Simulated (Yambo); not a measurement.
HgS: optical spectrum with LDA

HgS:

```
Hg S
1.0
     0.00000    2.79076    2.79076
     2.79076    0.00000    2.79076
     2.79076    2.79076    0.00000
Hg S
1 1
Direct
  0.00000 0.00000 0.00000
  0.50000 0.50000 0.50000
```

Measurements of this composition are mostly on another form, of space group No. 152.

* Program: Yambo 5.3.0
* Task: optical spectrum
* Functional: LDA
* Potentials or basis: PseudoDojo 0.4.1 SR LDA standard
* Cutoff: 816 eV
* Density cutoff: 3265 eV
* k mesh: 6 × 6 × 6
* Occupations: fermi-dirac, width 0.05 eV
* Spin: no spin polarisation
* k mesh of the self-consistent run: 8 × 8 × 8
* Form of the LDA: PW92
* Direction of the field or of q to 0: x
* Broadening: 0.1 eV
* Kernel: none (independent particles)
* Top of the energy range: 30 eV
* Energy points: 200
* Correction of the levels: none
* Bands in the response: 53

- Band gap on the k mesh, mean-field level: none (metal or under the smearing width)

Dielectric function (along the field direction of the input):
```tsv
energy (eV)	real part	imaginary part
0.30	15.84	0.13
1.21	20.04	1.09
2.26	9.08	12.13
3.32	-6.21	14.91
4.37	-5.77	3.25
5.43	0.84	1.79
6.48	1.81	5.47
7.39	-0.41	1.68
8.44	0.52	2.99
9.50	-0.94	2.32
10.55	0.04	2.12
11.61	-0.91	2.61
12.66	0.45	2.32
13.57	-0.23	1.83
14.62	-0.35	0.93
15.68	0.45	0.69
16.73	0.34	0.99
17.79	0.53	0.81
18.84	0.41	1.00
19.90	0.56	0.37
```

Energy-loss function:
| energy (eV) | loss |
| --- | --- |
| 0.0 | 0.000 |
| 1.4 | 0.003 |
| 2.6 | 0.042 |
| 3.9 | 0.163 |
| 5.3 | 0.418 |
| 6.5 | 0.165 |
| 7.8 | 0.334 |
| 9.2 | 0.169 |
| 10.4 | 0.421 |
| 11.8 | 0.476 |
| 13.1 | 0.439 |
| 14.3 | 0.904 |
| 15.7 | 1.021 |
| 16.9 | 1.021 |
| 18.2 | 0.914 |
| 19.6 | 1.538 |
| 20.8 | 0.669 |
| 22.2 | 0.925 |
| 23.5 | 0.482 |
| 24.7 | 0.600 |
| 26.1 | 0.369 |
| 27.4 | 0.477 |
| 28.6 | 0.465 |
| 30.0 | 0.623 |

Wall time 64 s on 1 thread of Arm Neoverse V2, with other jobs on the host.

Caveat: the intraband (Drude) term of the metal is left out; the ground state has no gap, which makes the many-body step unreliable; spectra need much finer meshes, so this one isn't converged; independent-particle spectra lack excitons. Spin-orbit coupling is left out, which matters for the levels of Hg.
